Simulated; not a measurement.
Here is a calculation.

input.yaml

```yaml
crystal:
  lattice:
    - [1.370260657, 0.7911203592, 4.4762400203]
    - [-1.370260657, 0.7911203592, 4.4762400203]
    - [0.0, -1.5822407183, 4.4762400203]
  atoms:
    - { symbol: Pt, position: [0.0, 0.0, 0.0] }
    - { symbol: Rh, position: [0.5, 0.5, 0.5] }
hamiltonian:
  xc: pbe
  pseudopotentials: { kind: paw }
kpoints:
  mp_grid: { grid: [11, 11, 11] }
scf:
  occupations: { method: fermi_dirac, width: 0.05 }
output:
  forces: true
  stress: true
  eigenvalues: true
```

Potentials or basis: built-in PAW.

Run with:

```sh
$ dft run input.yaml --threads 2 --pin off --max-ram 5120MiB --backend cpu --events-out ev --progress --plain --runs-dir out
```

Q: Estimate the band gap on the k mesh.

A: None (metal or under the smearing width).

Q: What does it give for the pressure?

A: 5.4 GPa.

Stress tensor (GPa, compression positive):
```
5.52 0.00 0.00
0.00 5.52 0.00
0.00 0.00 5.09
```

Spin-orbit coupling is left out, which matters for the levels of Pt.

The PBE single point behind this (2 atoms in its input) needed 2.2 s of wall time on 2 threads of Arm Neoverse V1, with a peak memory of 0.36 GiB. The host was shared, so the time is rough. The program was a development build.
